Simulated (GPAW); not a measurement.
Wanted: an ASE script for a GPAW 26.7.0 run.

```yaml
Task: equation of state
Functional: LDA
Potentials_or_basis: the program's PAW data sets (release 1.2.1) made for this functional
Cutoff: 600 eV
Basis: pw
k_mesh: 5 × 5 × 4
Occupations: fermi-dirac, width 0.05 eV
Spin: no spin polarisation
Maxiter: 150
Eos_scales: "[0.94, 0.96, 0.98, 1.0, 1.02, 1.04, 1.06]"
```

The system is CuI.

```xyz
4
Lattice="4.0902 0.0000 0.0000 0.0000 4.0902 0.0000 0.0000 0.0000 6.5515" Properties=species:S:1:pos:R:3 pbc="T T T"
I     0.0000    2.0451    4.8680
I     2.0451    0.0000    1.6835
Cu    0.0000    0.0000    0.0000
Cu    2.0451    2.0451    0.0000
```

Measurements of this composition are mostly on another form, of space group No. 216.

The input as run:

run.py

```python
from ase import Atoms
from ase.eos import EquationOfState
from ase.io import Trajectory
from ase.units import GPa
from gpaw import GPAW, PW

atoms = Atoms(['I', 'I', 'Cu', 'Cu'],
              cell=[[4.09019619, 0.0, 0.0],
                    [0.0, 4.09019619, 0.0],
                    [0.0, 0.0, 6.55145804]],
              scaled_positions=[[0.0, 0.5, 0.74303436],
                                [0.5, 0.0, 0.25696564],
                                [0.0, 0.0, 0.0],
                                [0.5, 0.5, 0.0]],
              pbc=True)

traj = Trajectory('eos.traj', 'w')
volumes, energies = [], []
for x in [0.94, 0.96, 0.98, 1.0, 1.02, 1.04, 1.06]:
    a = atoms.copy()
    a.set_cell(atoms.cell * x**(1 / 3), scale_atoms=True)
    calc = GPAW(mode=PW(600),
                xc='LDA',
                kpts={'size': (5, 5, 4), 'gamma': True},
                occupations={'name': 'fermi-dirac', 'width': 0.05},
                nbands=34,
                convergence={'density': 1e-05, 'energy': 1e-05},
                maxiter=150,
                txt=f'eos-{x:.2f}.txt')
    a.calc = calc
    energies.append(a.get_potential_energy(force_consistent=True))
    volumes.append(a.get_volume())
    p = -a.get_stress()[:3].mean() / GPa
    calc.write(f'eos-{x:.2f}.gpw')
    traj.write(a)
    print(f'{x:.2f} {volumes[-1]:10.4f} A^3 {energies[-1]:14.6f} eV {p:9.3f} GPa', flush=True)

v0, e0, B = EquationOfState(volumes, energies, eos='birchmurnaghan').fit()
print(f'V0 = {v0:.4f} A^3, E0 = {e0:.6f} eV, B0 = {B / GPa:.2f} GPa')
```

Potentials or basis: the program's PAW data sets (release 1.2.1) made for this functional, pw.

The run is started by

```bash
$ OMP_NUM_THREADS=1 python run.py
```

It gave:

| Property | Result |
| --- | --- |
| Equilibrium volume | 25.81 Å³/atom (rough: see the caveat) |
| Bulk modulus at fixed shape and positions | 56 GPa (rough) |

Caveat: with these Cu and Au data sets, volumes or pressures lay over 1.5 % or 2 GPa off other programs in two to four cells of ten; the minimum lies near or beyond the end of the volumes run; the cell was scaled at fixed shape and fractional positions, which overstates the stiffness of a crystal with free parameters, most of all of layers and chains; the run has no spin polarisation.

Run time: 5.1 min on 1 thread of Arm Neoverse V1, with other jobs on the host, peak memory 0.4 GiB.
